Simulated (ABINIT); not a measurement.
Crystal: ZrCu.

```xyz
2
Lattice="3.2527 0.0000 0.0000 0.0000 3.2527 0.0000 0.0000 0.0000 3.2527" Properties=species:S:1:pos:R:3 pbc="T T T"
Zr    1.6263    1.6263    1.6263
Cu    0.0000    0.0000    0.0000
```

The cell comes from a database or a generator and needn't be the stable form of this composition.

| Property | Result |
| --- | --- |
| Program | ABINIT 10.8.3 (patched build) |
| Task | single point |
| Functional | PBE |
| Potentials or basis | JTH PAW PBE v2.0 |
| Cutoff | 707 eV |
| k mesh | 8 × 8 × 8 |
| Occupations | fermi-dirac, width 0.05 eV |
| Spin | no spin polarisation |

On this cell: pressure 2.1 GPa; largest force zero by symmetry; band gap on the k mesh none (metal or under the smearing width).

The same run follows on a disturbed copy (atoms moved at random, drawn with an rms of 0.05 Å):

```
Zr Cu
1.0
     3.25266    0.00000    0.00000
     0.00000    3.25266    0.00000
     0.00000    0.00000    3.25266
Zr Cu
1 1
Cartesian
  1.6169 1.5903 1.6041
  -0.0568 0.0018 0.0134
```

Question: What does the disturbed cell give?

Answer: The energy (extrapolated to zero smearing) moves by +4.3 meV/atom; pressure 2.2 GPa; largest force 0.241 eV/Å; band gap on the k mesh none (metal or under the smearing width).

Forces on the atoms (eV/Å):
```
Zr  -0.161  0.131  0.123
Cu   0.161 -0.131 -0.123
```

Stress tensor (GPa, compression positive):
```
 2.14 -0.10 -0.10
-0.10  2.25  0.07
-0.10  0.07  2.23
```

Of two timed runs behind this (PBE single point; inputs of 2 atoms), the shorter needed 36 s of wall time and the longer 4.8 min, on one thread of Intel Xeon Platinum 8488C (Sapphire Rapids). Launch command: `abinit run.abi > log 2>&1`. The hosts were shared with other jobs, which can slow a run.
